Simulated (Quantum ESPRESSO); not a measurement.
Crystal: SrAlSi.

```
Sr Si Al
1.0
     4.24978    0.00000    0.00000
    -2.12489    3.68042    0.00000
     0.00000    0.00000    4.77950
Sr Si Al
1 1 1
Direct
  0.00000 0.00000 0.00000
  0.33333 0.66667 0.50000
  0.66667 0.33333 0.50000
```

Measurements of this composition are mostly on another form, of space group No. 191.

| Quantity | Value |
| --- | --- |
| Program | Quantum ESPRESSO 7.5 |
| Task | single point |
| Functional | PBE |
| Potentials or basis | SSSP 1.3 efficiency PBE |
| Cutoff | 748 eV |
| Density cutoff | 5987 eV |
| k mesh | 7 × 7 × 6 |
| Occupations | fermi-dirac, width 0.05 eV |
| Spin | no spin polarisation |

On this cell: pressure 0.3 GPa; largest force under 0.003 eV/Å; band gap on the k mesh none (metal or under the smearing width).

The same run follows on a disturbed copy (atoms moved at random, drawn with an rms of 0.05 Å):

```
Sr Si Al
1.0
     4.24978    0.00000    0.00000
    -2.12489    3.68042    0.00000
     0.00000    0.00000    4.77950
Sr Si Al
1 1 1
Direct
  0.00176 0.00477 0.98907
  0.31594 0.65426 0.50927
  0.67301 0.33823 0.50769
```

**Question.** What does the disturbed cell give?

**Answer.** The energy (extrapolated to zero smearing) moves by +19.5 meV/atom; pressure 0.6 GPa; largest force 0.970 eV/Å; band gap on the k mesh none (metal or under the smearing width).

Forces on the atoms (eV/Å):
```
Sr  -0.019 -0.077  0.357
Si   0.707  0.645 -0.158
Al  -0.688 -0.568 -0.199
```

Stress tensor (GPa, compression positive):
```
 2.03  1.14 -0.02
 1.14 -0.12 -0.07
-0.02 -0.07 -0.12
```

Cost: of two timed runs behind this (PBE single point; inputs of 3 atoms), the shorter took 45 s of wall time and the longer 2.1 min, on one thread of Arm Neoverse V2. Launch command of the longer: `OMP_NUM_THREADS=1 pw.x -in pw.in > pw.out`. The hosts were shared with other jobs.
